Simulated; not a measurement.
# Structure relaxation of TaTiAlC

Theory: DFT PBE, scalar-relativistic, plane waves, PAW.

The start is a database structure of TaTiAlC, space group P-3m1 (No. 164).

The final relaxation ran on this input, with the default PAW datasets:

```yaml
crystal:
  lattice:
    - [3.087818147, 0.0, 0.0]
    - [-1.5439090735, 2.6741289576, 0.0]
    - [0.0, 0.0, 13.83835]
  atoms:
    - { symbol: Ti, position: [0.66666667, 0.33333333, 0.917186] }
    - { symbol: Ti, position: [0.33333333, 0.66666667, 0.082814] }
    - { symbol: Ta, position: [0.33333333, 0.66666667, 0.409555] }
    - { symbol: Ta, position: [0.66666667, 0.33333333, 0.590445] }
    - { symbol: Al, position: [0.33333333, 0.66666667, 0.754405] }
    - { symbol: Al, position: [0.66666667, 0.33333333, 0.245595] }
    - { symbol: C, position: [0.0, 0.0, 0.5] }
    - { symbol: C, position: [0.0, 0.0, 0.0] }
basis:
  ecutwfc: 420
kpoints:
  mp_grid: { grid: [12, 12, 4] }
hamiltonian:
  xc: pbe
scf:
  occupations: { method: gaussian, width: 0.1 }
output:
  forces: true
  stress: true
  eigenvalues: true
relax:
  adjacent_minimum: "off"
  f_tol: 0.01
  max_steps: 80
  cell: { stress_tol: 0.05 }
```

Launched as:

```bash
dft run input.yaml --threads 1 --pin off --max-ram 2560MiB --backend cpu --events-out ev --progress --plain --runs-dir out
```

It took 110 s on 1 thread of Arm Neoverse V2, on a shared host, peak memory 0.56 GiB.

The program printed at the end:

```
SCF converged after 8 iterations
Free energy (F): -26445.820169 eV
Harris-Foulkes:  -26445.820169 eV  (|F-HF|=3.64e-12)
Internal energy: -26445.808704 eV  (E = F + TS)
E sigma→0 (E₀):  -26445.814437 eV
Entropy (-TS):   -0.011465 eV (-1.433 meV/atom)
Fermi energy:    13.536745 eV
--- Per-component energies (eV) ---
  E_band       = -575.423089
  E_kinetic    = 1503.177534
  E_local      = -4959.227162  (includes V_loc(G=0)·N_el)
  E_nonlocal   = 116.187858
  E_hartree    = 2092.716239
  E_xc         = -811.073818
  E_vxc        = -833.932769  (∫ρ·V_xc dr)
  E_paw        = -20020.588626  (= ΣΔE_a)
  E_vpaw       = -587.061587  (= ΣTr[D̂ρ^β])
  E_aug_tail   = 0.000561  (compensation charges beyond the density's cutoff)
  E_ewald      = -4367.001290
  E_smearing   = -0.011465  (= −TS)
  E_closure    = 0.000000  (closes the sum)
  Σ components = -26445.820169   (vs F -26445.820169, Δ=0.00e0)
--- Forces (eV/Å), atoms counted from 1 ---
  atom   1  Ti     0.00000000     0.00000000     0.00465814
  atom   2  Ti     0.00000000     0.00000000    -0.00465814
  atom   3  Ta     0.00000000     0.00000000     0.00147865
  atom   4  Ta     0.00000000     0.00000000    -0.00147865
  atom   5  Al     0.00000000     0.00000000    -0.00001654
  atom   6  Al     0.00000000     0.00000000     0.00001654
  atom   7  C      0.00000000     0.00000000     0.00000000
  atom   8  C      0.00000000     0.00000000     0.00000000
  max |Σ_I F_I| component: 4.16e-17 eV/Å
--- Stress (GPa, compression-positive) ---
       -0.001772       0.000000       0.000000
        0.000000      -0.001772       0.000000
        0.000000       0.000000       0.003140
  P = ⅓ Tr σ = -0.0001 GPa (-0.001 kbar)
--- Relaxed structure (4 steps of the walk, 3 accepted, 1 SCFs on fresh bases) ---
  F+E_penalty+E_count = -26445.82016920 eV   max|allowed force component| = 4.658e-3 eV/Å   (the final SCF, on the basis selected at the relaxed cell)
  cell:  # Å, volume = 113.8179 Å³
    - [3.079503, 0.0, 0.0]
    - [-1.539751, 2.666928, 0.000000]
    - [0.0, 0.000000, 13.858578]
  atoms:
    - { symbol: Ti, position: [0.666667, 0.333333, 0.917445] }
    - { symbol: Ti, position: [0.333333, 0.666667, 0.082555] }
    - { symbol: Ta, position: [0.333333, 0.666667, 0.409014] }
    - { symbol: Ta, position: [0.666667, 0.333333, 0.590986] }
    - { symbol: Al, position: [0.333333, 0.666667, 0.754161] }
    - { symbol: Al, position: [0.666667, 0.333333, 0.245839] }
    - { symbol: C, position: [0.000000, 0.000000, 0.5] }
    - { symbol: C, position: [0.000000, 0.000000, 0.000000] }
```

Total energies depend on the potentials used, so only differences within one code and one set of settings carry meaning.

The result has space group P-3m1 (No. 164). Ti is coordinated by 3 C at 2.11 Å; around Ta lie 3 C at 2.18 Å; around Al lie 3 Ta at 2.88 Å, 3 Ti at 2.88 Å and 6 Al at 3.08 Å; around C on Wyckoff site b (1 atom of the primitive cell) lie 6 Ta at 2.18 Å.

Against the elements it lies at -0.64 eV/atom. Energies over the elements count from the elements' standard structures at the same level, with no empirical corrections.

For metals, differences of a few meV/atom aren't resolved. Spin–orbit coupling is left out.

A structure relaxed within its symmetry needn't be a true minimum.